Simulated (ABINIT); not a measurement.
The system is NbRu.

```
Ru Nb
1.0
     3.00000    0.00000    0.00000
     0.00000    3.00000    0.00000
     0.00000    0.00000    3.38000
Ru Nb
1 1
Cartesian
  1.5000 1.5000 1.6900
  0.0000 0.0000 0.0000
```

Base run:

```yaml
Program: ABINIT 10.8.3 (patched build)
Functional: PW91
Potentials_or_basis: JTH PAW PBE v2.0
Cutoff: 517 eV
k_mesh: 9 × 9 × 8
Occupations: fermi-dirac, width 0.05 eV
Spin: no spin polarisation
```

Its results: band gap on the k mesh none (metal or under the smearing width); pressure 12.9 GPa.

**Question.** The run is repeated on the same cell with these changes: functional from PW91 to AM05. What comes out?

**Answer.** Band gap on the k mesh none (metal or under the smearing width); pressure 3.2 GPa.

AM05 binds more tightly than PW91, so the same cell stands under less pressure.

Caveats: the PAW data sets were made with another functional, which shifts forces and pressure a little.

Wall-clock times with 2 atoms in the input: AM05 single point, 43 s; PW91 single point, 46 s. They ran on one thread of Arm Neoverse V1. The times give a sense of scale, and aren't a controlled comparison. The hosts were shared with other jobs, which can slow a run.
